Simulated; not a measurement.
ZrPbO3:

```xyz
5
Lattice="4.2089 0.0000 0.0000 0.0000 4.2089 0.0000 0.0000 0.0000 4.2089" Properties=species:S:1:pos:R:3 pbc="T T T"
Pb    2.1045    2.1045    2.1045
Zr    0.0000    0.0000    0.0000
O     0.0000    2.1045    0.0000
O     0.0000    0.0000    2.1045
O     2.1045    0.0000    0.0000
```

The cell is a database's computed one.

```yaml
Program: an electronic-structure code
Task: single point
Functional: PBEsol
Potentials_or_basis: all-electron LAPW, scalar-relativistic
Cutoff: 343 eV (chosen from the basis error)
Basis_error_allowed: 0.001 eV/atom
k_mesh: 6 × 6 × 6
Occupations: fermi-dirac, width 0.05 eV
Spin: no spin polarisation
```

On this cell: pressure -7.4 GPa; largest force zero by symmetry; band gap on the k mesh 2.19 eV, indirect (least direct gap 2.33 eV).

The same run follows on a disturbed copy (atoms moved at random, drawn with an rms of 0.05 Å):

```
Pb Zr O
1.0
     4.20893    0.00000    0.00000
     0.00000    4.20893    0.00000
     0.00000    0.00000    4.20893
Pb Zr O
1 1 3
Direct
  0.49939 0.50042 0.50084
  0.99647 0.00462 0.00465
  0.99196 0.49880 0.00246
  0.01083 0.00919 0.48914
  0.50011 0.00322 0.00910
```

Q: What changes?

A: The energy moves by +6.3 meV/atom; pressure -7.1 GPa; largest force 0.797 eV/Å; band gap on the k mesh 2.19 eV, indirect (least direct gap 2.33 eV).

Forces in eV/Å, atoms in the order of the input:
```
Pb  -0.055 -0.066 -0.086
Zr   0.097 -0.149 -0.344
O    0.022  0.318 -0.173
O   -0.026 -0.059  0.794
O   -0.038 -0.044 -0.191
```

Stress tensor (GPa, compression positive):
```
-7.17 -0.02 -0.01
-0.02 -7.21 -0.04
-0.01 -0.04 -6.84
```

Caveats: spin-orbit coupling is left out, which as a rule narrows the gap of such compounds by several tenths of an eV.

A k mesh can miss the band edges.

Timing: of two timed runs behind this (PBEsol single point; inputs of 5 atoms), the shorter took 12 s of wall time and the longer 2.2 min, on 4 threads of Arm Neoverse V1. Launch command: `dft run input.yaml --threads 4 --pin off --max-ram 12288MiB --backend cpu --events-out ev --progress --plain --runs-dir out`. The hosts were shared, so the times are rough. The program was a development build.
